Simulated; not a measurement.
Crystal: YbNi2.

```
Yb Ni
1.0
     0.00000    3.54950    3.54950
     3.54950    0.00000    3.54950
     3.54950    3.54950    0.00000
Yb Ni
2 4
Direct
  0.75000 0.75000 0.75000
  0.50000 0.50000 0.50000
  0.12500 0.62500 0.12500
  0.12500 0.12500 0.62500
  0.62500 0.12500 0.12500
  0.12500 0.12500 0.12500
```

Program: an electronic-structure code. Alike in all runs: potentials or basis built-in PAW; cell as given.

Order these runs on this cell by their pressure, lowest first.
A. level r2SCAN; spin collinear, ferromagnetic start; k mesh 7 × 7 × 7; cutoff (eV) 500; smearing fermi-dirac 0.05 eV; points for each segment of the path 14
B. level PBEsol; spin non-collinear, ferromagnetic start, SOC; k mesh 5 × 5 × 5; cutoff (eV) 420; smearing fermi-dirac 0.05 eV; points for each segment of the path 14
C. level PBE; spin collinear, ferromagnetic start; k mesh 7 × 7 × 7; cutoff (eV) 420; smearing gaussian 0.015 eV
D. level LDA; spin collinear, ferromagnetic start; k mesh 7 × 7 × 7; cutoff (eV) 420; smearing fermi-dirac 0.05 eV; points for each segment of the path 14

D (-9.8 GPa), B (-5.2 GPa), A (-2.3 GPa), C (2.0 GPa).

Caveats: the PAW data sets come from PBE, with cores solved anew for the run's functional, which leaves a small shift of forces and pressure (some runs); the starting moments weren't kept (some runs); the magnetic or orbital state may not be the lowest (some runs); the thresholds are loose for stress (some runs).

Wall times with 6 atoms in the input: PBE single point, 54 s; LDA band structure, 2.2 min; r2SCAN band structure, 4.8 min; PBEsol band structure with spin-orbit coupling, 18 min. They ran on 2 threads of Intel Xeon at 2.5 GHz (Skylake/Cascade Lake). The times give a sense of scale, and aren't a controlled comparison. The hosts were shared, so the times are rough. The program was a development build.
